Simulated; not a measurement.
The following input was run with an electronic-structure code.

```yaml
crystal:
  lattice:
    - [0.0, 3.328, 3.328]
    - [3.328, 0.0, 3.328]
    - [3.328, 3.328, 0.0]
  atoms:
    - { symbol: Sb, position: [0.25, 0.25, 0.25] }
    - { symbol: Sb, position: [0.75, 0.75, 0.75] }
    - { symbol: Au, position: [-0.0028560697, 0.0096078726, 0.0020838341] }
basis:
  ecutwfc: 420
kpoints:
  mp_grid: { grid: [10, 10, 10] }
hamiltonian:
  xc: pbe
scf:
  occupations: { method: gaussian, width: 0.1 }
output:
  forces: true
  stress: true
  eigenvalues: true
```

Run as
```bash
dft run input.yaml --threads 1 --pin off --max-ram 1331MiB --backend cpu --events-out ev --progress --plain --runs-dir out
```

Theory: DFT PBE, scalar-relativistic, plane waves, PAW.

Abridged output:

```
Pseudopotentials: kind: paw
Pseudopotential: Sb, paw, valence charge 15, recommended cutoff 420 eV (normal)
Pseudopotential: Au, paw, valence charge 19, recommended cutoff 420 eV (normal)
Functional definition: PBE
Crystal: 3 atoms, lattice volume = 73.719 Å³
Basis set: ecut = 420 eV, 1459 PW (Γ), exchange–correlation on 64×64×64 points (8 copies of the dense FFT grid, shifted against one another)
Bands: 30, of which v1, the nominal top of the filled ones, is band 25 counted from 1 (24 counted from 0)
Symmetry: 1 space group operations
Space group: P1 (ITA 1), of the structure as read, at distance tolerance 4.2e-5 Å
k-points: 504 of 1000 (time reversal used)
Initial density: superposition of atomic densities (neutral atoms: chi_scale 0, normalization atom), corrected by the library's trained network
Initial wavefunctions: pseudopotential atomic-orbital guess
Functional: x = pbe(κ = 0.804, μ = 0.21951497), c = pbe(β = 0.06672455)
SCF iter   1: F=—  HF=-26117.923353 eV  |F-HF|=—  |Δ(HF+E_count)|=         —  Δρ=3.06e-3  dr2=1.01e-2  ethr=1.77e-3  ⟨swp⟩=6.6  Hψ=64792  notcnv=0
SCF iter   2: F=—  HF=-26117.922110 eV  |F-HF|=—  |Δ(HF+E_count)|=   1.24e-3  Δρ=1.01e-3  dr2=3.95e-4  ethr=2.07e-5  ⟨swp⟩=3.0  Hψ=31406  notcnv=0
SCF iter   3: F=—  HF=-26117.922125 eV  |F-HF|=—  |Δ(HF+E_count)|=   1.54e-5  Δρ=4.70e-4  dr2=1.67e-4  ethr=8.06e-7  ⟨swp⟩=2.0  Hψ=26937  notcnv=0
SCF iter   4: F=—  HF=-26117.922069 eV  |F-HF|=—  |Δ(HF+E_count)|=   5.67e-5  Δρ=5.74e-5  dr2=3.52e-6  ethr=3.42e-7  ⟨swp⟩=2.0  Hψ=24891  notcnv=0
SCF iter   5: F=—  HF=-26117.922069 eV  |F-HF|=—  |Δ(HF+E_count)|=   2.44e-8  Δρ=2.18e-5  dr2=3.54e-7  ethr=7.18e-9  ⟨swp⟩=2.0  Hψ=24926  notcnv=0
SCF iter   6: F=-26117.922068 eV  HF=-26117.922068 eV  |F-HF|=3.93e-9  |Δ(HF+E_count)|=   1.16e-7  Δρ=5.64e-6  dr2=2.12e-8  ethr=2.04e-10  ⟨swp⟩=8.7  Hψ=73242  notcnv=0
SCF 1 converged in 6 iterations: F = -26117.922068 eV  dr2 = 2.12e-8
SCF converged after 6 iterations
Free energy (F): -26117.922068 eV
Harris-Foulkes:  -26117.922068 eV  (|F-HF|=3.93e-9)
Internal energy: -26117.912308 eV  (E = F + TS)
E sigma→0 (E₀):  -26117.917188 eV
Entropy (-TS):   -0.009760 eV (-3.253 meV/atom)
Fermi energy:    13.718513 eV
--- Per-component energies (eV) ---
  E_band       = -603.187876
  E_kinetic    = 1021.462109
  E_local      = -5460.442924  (includes V_loc(G=0)·N_el)
  E_nonlocal   = 795.648077
  E_hartree    = 2428.352778
  E_xc         = -507.358679
  E_vxc        = -470.925671  (∫ρ·V_xc dr)
  E_paw        = -18854.574497  (= ΣΔE_a)
  E_vpaw       = -1345.630509  (= ΣTr[D̂ρ^β])
  E_aug_tail   = 0.001407  (compensation charges beyond the density's cutoff)
  E_ewald      = -5541.000578
  E_smearing   = -0.009760  (= −TS)
--- Forces (eV/Å), atoms counted from 1 ---
  atom   1  Sb     0.08398929     0.00363468     0.04800837
  atom   2  Sb     0.08521847    -0.01487998     0.05012794
  atom   3  Au    -0.16913436     0.01125303    -0.09809972
--- Stress (GPa, compression-positive) ---
        9.192159      -0.003940       0.034418
       -0.003940       9.218832      -0.002267
        0.034418      -0.002267       9.209956
  P = ⅓ Tr σ = 9.2070 GPa (92.070 kbar)
--- Band table (eV; the first three rows and the last of 504) ---
  k-point 0: bands = ["-93.0855", "-44.5205", "-44.5204", "-44.5192", "-15.9839", "-15.9838", "-15.9444", "-15.9443", "-15.9443", "-15.8994", "-15.8992", "-15.8992", "-15.8569", "-15.8568", "0.6818", "6.8369", "7.0480", "7.0483", "7.1307", "8.3396", "8.3396", "13.4238", "13.4249", "13.4309", "14.2669", "14.2673", "14.2702", "15.3149", "16.3029", "16.3086"]
  k-point 1: bands = ["-93.0855", "-44.5205", "-44.5204", "-44.5192", "-15.9808", "-15.9807", "-15.9436", "-15.9432", "-15.9432", "-15.9004", "-15.9002", "-15.9001", "-15.8600", "-15.8599", "0.7819", "6.0957", "7.0838", "7.0874", "7.8999", "8.3252", "8.3252", "12.3824", "13.1159", "13.1190", "14.0265", "14.3160", "14.3201", "15.8494", "16.5475", "16.5504"]
  k-point 2: bands = ["-93.0855", "-44.5205", "-44.5204", "-44.5193", "-15.9718", "-15.9718", "-15.9412", "-15.9399", "-15.9399", "-15.9034", "-15.9033", "-15.9029", "-15.8691", "-15.8690", "1.0767", "5.2847", "7.1872", "7.1908", "8.2979", "8.2981", "8.6657", "11.0427", "12.5320", "12.5337", "13.6103", "14.2435", "14.2478", "16.1042", "17.2378", "17.2396"]
  k-point 503: bands = ["-93.0855", "-44.5206", "-44.5205", "-44.5193", "-15.9259", "-15.9237", "-15.9229", "-15.9222", "-15.9208", "-15.9203", "-15.9201", "-15.9191", "-15.9187", "-15.9186", "2.6107", "3.2852", "7.4265", "7.4278", "8.0112", "8.3719", "8.3745", "11.3264", "11.3286", "11.3729", "12.2191", "13.9290", "13.9302", "18.5059", "19.8790", "19.8833"]
```

Self-consistency was reached.

Spin–orbit coupling is left out, which can shift energies with elements as heavy as these.

The PBE single point behind this (3 atoms in its input) took 2.2 min of wall time on one thread (processor not recorded). The program was a development build.
